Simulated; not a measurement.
A run on NbInS₂ that went wrong

Intended: NbInS₂, PBE, plane waves and PAW. The input:

```yaml
crystal:
  lattice:
    - [3.3388606147, 0.0, 0.0]
    - [-1.6694303073, 2.891538112, 0.0]
    - [0.0, 0.0, 8.74560753]
  atoms:
    - { symbol: Nb, position: [0.6666666667, 0.3333333333, 0.5] }
    - { symbol: In, position: [0.3333333333, 0.6666666667, 0.0] }
    - { symbol: S, position: [0.3333333333, 0.6666666667, 0.67894648] }
    - { symbol: S, position: [0.3333333333, 0.6666666667, 0.32105352] }
basis:
  ecutwfc: 420
kpoints:
  mp_grid: { grid: [15, 15, 6] }
hamiltonian:
  xc: pbe
scf:
  occupations: { method: gaussian, width: 0.1 }
  max_iter: 12
  convergence: { dr2_threshold: "1e-19 eV" }
output:
  forces: true
  stress: true
  eigenvalues: true
```

The program printed (HF is the Harris–Foulkes energy, dr2 the density residual in eV):

```text
Pseudopotential: Nb, paw, valence charge 13, recommended cutoff 420 eV (normal)
Pseudopotential: In, paw, valence charge 13, recommended cutoff 420 eV (normal)
Pseudopotential: S, paw, valence charge 6, recommended cutoff 420 eV (normal)
Crystal: 4 atoms, lattice volume = 84.434 Å³
Basis set: ecut = 420 eV, 1685 PW (Γ), exchange–correlation on 48×48×120 points (8 copies of the dense FFT grid, shifted against one another)
Bands: 23, of which v1, the nominal top of the filled ones, is band 19 counted from 1 (18 counted from 0)
Symmetry: 12 space group operations
Space group: P-6m2 (ITA 187), of the structure as read, at distance tolerance 4.4e-5 Å
k-points: 108 of 1350 (time reversal used)
Initial density: superposition of atomic densities, corrected by the library's trained network
SCF iter   1: HF=-11957.895712 eV  Δρ=4.39e-3  dr2=4.98e-2
SCF iter   2: HF=-11957.894661 eV  Δρ=2.17e-3  dr2=7.93e-3
SCF iter   3: HF=-11957.895579 eV  Δρ=8.16e-4  dr2=1.60e-3
SCF iter   4: HF=-11957.895603 eV  Δρ=1.90e-4  dr2=6.82e-5
   ...
SCF iter  10: HF=-11957.895559 eV  Δρ=2.06e-7  dr2=5.29e-11
SCF iter  11: HF=-11957.895559 eV  Δρ=3.12e-8  dr2=1.66e-12
SCF iter  12: HF=-11957.895559 eV  Δρ=9.47e-9  dr2=2.37e-13
Error: did not converge after 12 iterations: dr2 = 2.37e-13 (threshold 1.00e-19), under the density mixer `msr1`, which `scf.mixing.algorithm: auto` chose by the deck's other keys (type `scf.mixing.algorithm: msr1` to keep it); raise `scf.max_iter`, which need not help a stalled SCF …
```

Question: What is the cause?
A. Fixed occupations on a metal
B. An SCF threshold too tight for the iterations allowed
C. A charge on a gapped cell under fixed occupations
D. Two atoms' positions swapped
E. Starting moments far too small

Answer: B. The residual can't fall so far within the iterations allowed. The cure is the default threshold.

The change to the input:

```diff
 scf:
-  max_iter: 12
-  convergence: { dr2_threshold: "1e-19 eV" }
```

The mended run converges, with no gap, a largest force of 0.158 eV/Å.

Cost: two timed runs behind this (inputs of 4 atoms; 1 unconverged or failed) lasted 5.3 s of wall time each, on 2 threads (processor not recorded). The program was a development build.
